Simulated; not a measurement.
ScAs:

```
CELL_PARAMETERS angstrom
0.00000 2.73200 2.73200
2.73200 0.00000 2.73200
2.73200 2.73200 0.00000
ATOMIC_POSITIONS crystal
As 0.50000 0.50000 0.50000
Sc 0.00000 0.00000 0.00000
```

Base run:

```yaml
Program: an electronic-structure code
Functional: PBEsol
Potentials_or_basis: all-electron LAPW, scalar-relativistic
Cutoff: 233 eV (chosen from the basis error)
Basis_error_allowed: 0.001 eV/atom
k_mesh: 8 × 8 × 8
Occupations: fermi-dirac, width 0.05 eV
Spin: no spin polarisation
```

Its results: pressure -2.5 GPa.

**Question.** The run is repeated on the same cell with these changes: functional from PBEsol to PBE; occupations from fermi-dirac, width 0.05 eV to gaussian, width 0.027 eV. What comes out?

**Answer.** Pressure 1.0 GPa.

Run times: of two timed runs behind this (inputs of 2 atoms), the shorter took 6.7 s of wall time and the longer 11 s, on one thread of Arm Neoverse V1. The hosts were shared, and the program was a development build.
